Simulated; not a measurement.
## LuPO4 — ¹⁷O NMR of the central transition

Cell: a COD entry, its atoms then relaxed with PBE in this cell.

```cif
data_LuPO4
_symmetry_space_group_name_H-M 'I4_1/amd:1'
_symmetry_Int_Tables_number 141
_cell_length_a 6.7920
_cell_length_b 6.7920
_cell_length_c 5.9550
_cell_angle_alpha 90.000
_cell_angle_beta 90.000
_cell_angle_gamma 90.000
loop_
_atom_site_label
_atom_site_type_symbol
_atom_site_symmetry_multiplicity
_atom_site_Wyckoff_symbol
_atom_site_fract_x
_atom_site_fract_y
_atom_site_fract_z
Lu Lu 4 a 0.0000 0.5000 0.2500
P P 4 b 0.0000 0.0000 0.5000
O O 16 h 0.0000 0.1777 0.3372
```

One atom of each set is listed; the run and its k-mesh use a cell of 12 atoms with edges of 5.65, 5.65, 5.65 Å.

Computed with an electronic-structure code: DFT, PBE, plane waves and PAW, scalar-relativistic, 420 eV cutoff, Γ-centred 5×5×5 k-points, Fermi–Dirac smearing 0.02 eV.

¹⁷O has I = 5/2 and Q = -25.58 mb (Pyykkö 2018); at 35.2 T its Larmor frequency is ν₀ = 203.3 MHz. Only the quadrupole interaction is simulated: positions count from each site's isotropic chemical shift, and J coupling is left out, as are shift anisotropy and dipolar coupling, which fast spinning averages.

Simulated pattern of one O site (fast magic-angle spinning, Gaussian broadening 0.1 kHz):

offset (kHz), height and a bar:
```
   -2.511          0 
   -2.433          2 #
   -2.354          7 ##
   -2.275          8 ##
   -2.197          8 ##
   -2.118          8 ##
   -2.040          8 ###
   -1.961          9 ###
   -1.882          9 ###
   -1.804          9 ###
   -1.725         12 ####
   -1.647         30 #########
   -1.568         50 ###############
   -1.489         65 ###################
   -1.411         90 ###########################
   -1.332         84 #########################
   -1.254         68 ####################
   -1.175         61 ##################
   -1.096         58 ##################
   -1.018         57 #################
   -0.939         57 #################
   -0.861         59 ##################
   -0.782         62 ###################
   -0.703         67 ####################
   -0.625         77 #######################
   -0.546         99 ##############################
   -0.468        100 ##############################
   -0.389         78 #######################
   -0.310         65 ####################
   -0.232         42 #############
   -0.153          7 ##
   -0.075          0
```

Task: Which |C_Q| and η does the pattern imply?

Result: The pattern spans 2.19 kHz before broadening and its centre of gravity is at -0.969 kHz, which fixes P_Q; the places of the horns and steps fix η. That gives P_Q = 5.73 MHz, |C_Q| = 5.68 MHz and η = 0.22. The sign of C_Q can't be read from the pattern.

At O V_zz points along its shortest bond, to P (within 4°).

At this cell the PBE pressure is 5 GPa, so with PBE the cell would grow if it were relaxed. Without spin–orbit coupling the gradients at and beside Lu can be off by some per cent, at some sites by more.

The relaxation (4 steps) took 33 s of wall time (33 s of CPU time) and 0.54 GiB at its peak, on 1 thread of Arm Neoverse V2 (aarch64; 8 cores open to the job, memory cap 2.5 GiB, no GPU), a shared host with a load of 0.5 a core.
